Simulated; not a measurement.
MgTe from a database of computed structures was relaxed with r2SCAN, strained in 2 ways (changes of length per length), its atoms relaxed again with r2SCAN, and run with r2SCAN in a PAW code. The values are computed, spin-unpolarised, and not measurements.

Uniaxial +3.65 % along x, other directions held. Input:
```yaml
crystal:
  lattice:
    - [4.3639595325, 0.0, 0.0]
    - [-2.1819797663, 3.6462130402, 0.0]
    - [0.0, 0.0, 6.8609101817]
  atoms:
    - { symbol: Mg, position: [0.0, 0.0, 0.5] }
    - { symbol: Mg, position: [0.0, 0.0, 0.0] }
    - { symbol: Te, position: [0.3333333334, 0.6666666667, 0.25] }
    - { symbol: Te, position: [0.6666666667, 0.3333333333, 0.75] }
kpoints:
  mp_grid: { grid: [12, 12, 4] }
  band_path:
    path:
      - [0.0, 0.0, 0.0]
      - [0.5, 0.0, 0.0]
      - [0.3333333333, 0.3333333333, 0.0]
      - [0.0, 0.0, 0.5]
      - [0.5, 0.0, 0.5]
      - [0.3333333333, 0.3333333333, 0.5]
      - [0.322917, 0.338542, 0.0]
    npoints: 1
hamiltonian:
  xc: r2scan
scf:
  occupations: { method: fixed }
  n_extra_bands: 5
output:
  forces: true
  stress: true
  eigenvalues: true
```

Main results, then levels in eV from the Fermi energy at the points of the path (names of the unstrained zone, bands numbered from 0):
```
Crystal: 4 atoms, lattice volume = 109.170 Å³
Basis set: ecut = 500 eV, 2771 PW (Γ)
Symmetry: 8 space group operations
Space group: Cmcm (ITA 63)
k-points: 129 of 576
Free energy (F): -17846.436222 eV
Fermi energy:    7.147818 eV
--- Forces (eV/Å), atoms counted from 1 ---
  atom   1  Mg      0.00000      0.00000      0.00000
  atom   2  Mg      0.00000      0.00000      0.00000
  atom   3  Te      0.00000    -0.00463      0.00000
  atom   4  Te      0.00000      0.00463      0.00000
--- Stress (GPa, compression-positive) ---
       -2.746204       0.000000       0.000000
        0.000000      -1.345571       0.000000
        0.000000       0.000000      -0.810874
  P = ⅓ Tr σ = -1.6342 GPa (-16.342 kbar)
```
```tsv
point	band_21	band_22	band_23	band_24	band_25	band_26	band_27	band_28
Γ	-0.821	-0.664	-0.372	-0.231	0.000	2.314	3.267	5.494
M	-3.546	-2.905	-1.895	-1.871	-0.607	2.738	2.874	3.836
K	-2.812	-2.789	-2.785	-2.202	-2.143	1.327	5.851	6.558
A	-2.867	-0.589	-0.589	-0.440	-0.440	3.280	3.280	5.161
L	-4.567	-1.493	-1.493	-1.348	-1.348	2.609	2.609	4.113
H	-3.912	-3.602	-3.602	-0.731	-0.731	3.887	3.887	4.006
(0.323,0.339,0)	-2.849	-2.804	-2.734	-2.182	-2.158	1.324	5.776	6.492
```

r2SCAN gives an indirect gap of 1.32 eV, from Γ to k = (0.323, 0.339, 0); the least direct gap is 2.31 eV at Γ. The mean pressure at these positions is -1.63 GPa, compression counted positive.

**Question.** Isotropic -4.71 % on every length gives these blocks instead:
```yaml
crystal:
  lattice:
    - [4.0119797767, 0.0, 0.0]
    - [-2.0059898884, 3.4744764061, 0.0]
    - [0.0, 0.0, 6.5377613122]
  atoms:
    - { symbol: Mg, position: [0.0, 0.0, 0.5] }
    - { symbol: Mg, position: [0.0, 0.0, 0.0] }
    - { symbol: Te, position: [0.3333333333, 0.6666666667, 0.25] }
    - { symbol: Te, position: [0.6666666667, 0.3333333333, 0.75] }
kpoints:
  mp_grid: { grid: [12, 12, 4] }
  band_path:
    path:
      - [0.0, 0.0, 0.0]
      - [0.5, 0.0, 0.0]
      - [0.3333333333, 0.3333333333, 0.0]
      - [0.0, 0.0, 0.5]
      - [0.5, 0.0, 0.5]
      - [0.3333333333, 0.3333333333, 0.5]
    npoints: 1
output:
  forces: true
  stress: true
  eigenvalues: true
  write_density: true
  write_potential: true
  elf: true
  volumetric_format: npy
```
What comes out?

**Answer.**
```
Crystal: 4 atoms, lattice volume = 91.133 Å³
Basis set: ecut = 500 eV, 2297 PW (Γ)
Symmetry: 24 space group operations
Space group: P63/mmc (ITA 194)
k-points: 57 of 576
Free energy (F): -17846.090437 eV
Fermi energy:    9.542243 eV
--- Forces (eV/Å), atoms counted from 1 ---
  atom   1  Mg      0.00000      0.00000      0.00000
  atom   2  Mg      0.00000      0.00000      0.00000
  atom   3  Te      0.00000      0.00000      0.00000
  atom   4  Te      0.00000      0.00000      0.00000
--- Stress (GPa, compression-positive) ---
        9.641785       0.000000       0.000000
        0.000000       9.641785       0.000000
        0.000000       0.000000      10.000077
  P = ⅓ Tr σ = 9.7612 GPa (97.612 kbar)
```
```tsv
point	band_21	band_22	band_23	band_24	band_25	band_26	band_27	band_28
Γ	-0.802	-0.802	-0.173	-0.173	0.000	3.707	3.740	5.461
M	-4.381	-3.616	-2.361	-2.311	-0.810	2.451	3.222	4.003
K	-3.504	-3.504	-3.471	-2.764	-2.764	1.367	6.964	7.022
A	-3.407	-0.483	-0.483	-0.483	-0.483	3.996	3.996	5.498
L	-5.513	-1.867	-1.867	-1.723	-1.723	2.839	2.839	3.783
H	-4.662	-4.490	-4.490	-0.973	-0.973	3.931	3.931	4.210
```
The r2SCAN gap is indirect, 1.37 eV (Γ to K), below the direct gap of 3.26 eV at M. The mean pressure is +9.76 GPa (compression positive), so r2SCAN would enlarge the cell's volume.

Spin-orbit coupling is left out, which matters wherever the heavy atoms make up the band edges.

Run times: of two timed runs behind this (r2SCAN single point; inputs of 4 atoms), the shorter took 12 s of wall time and the longer 31 s, on 4 threads of Arm Neoverse N1. Launch command: `dft run input.yaml --threads 4 --pin off --max-ram 3686MiB --backend cpu --events-out ev --progress --plain --runs-dir out`. The hosts were shared, and the program was a development build.
